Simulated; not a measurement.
Input and command of a plane-wave DFT calculation:

```yaml
crystal:
  lattice:
    - [3.1084501812, 0.0, 0.0]
    - [0.0, 3.1084501812, 0.0]
    - [0.0, 0.0, 3.1084501812]
  atoms:
    - { symbol: Mn, position: [0.5, 0.5, 0.5], spin: 3.97 }
    - { symbol: Hg, position: [0.0, 0.0, 0.0] }
basis:
  ecutwfc: 420
kpoints:
  mp_grid: { grid: [14, 14, 14] }
hamiltonian:
  xc: pbe
scf:
  occupations: { method: gaussian, width: 0.1 }
output:
  forces: true
  stress: true
  eigenvalues: true
  populations: true
magnetization:
  spin_polarized: true
relax:
  adjacent_minimum: "off"
  f_tol: 0.008
  max_steps: 50
  cell: { stress_tol: 0.08, p_target: 25.0 }
```

```bash
dft run input.yaml --threads 1 --pin off --max-ram 2560MiB --backend cpu --events-out ev --progress --plain --runs-dir out
```

Processor: Arm Neoverse V1, 1 thread, on a host shared with other jobs.

Question: Estimate time, memory and problem size.

Answer: About 53 s on 1 thread of Arm Neoverse V1 (shared host), peak memory 0.43 GiB. It solves 24 bands at 120 k points (the mesh reduced by symmetry) with about 587 plane waves (on the last cell), in 37 SCF iterations over 4 ionic steps.
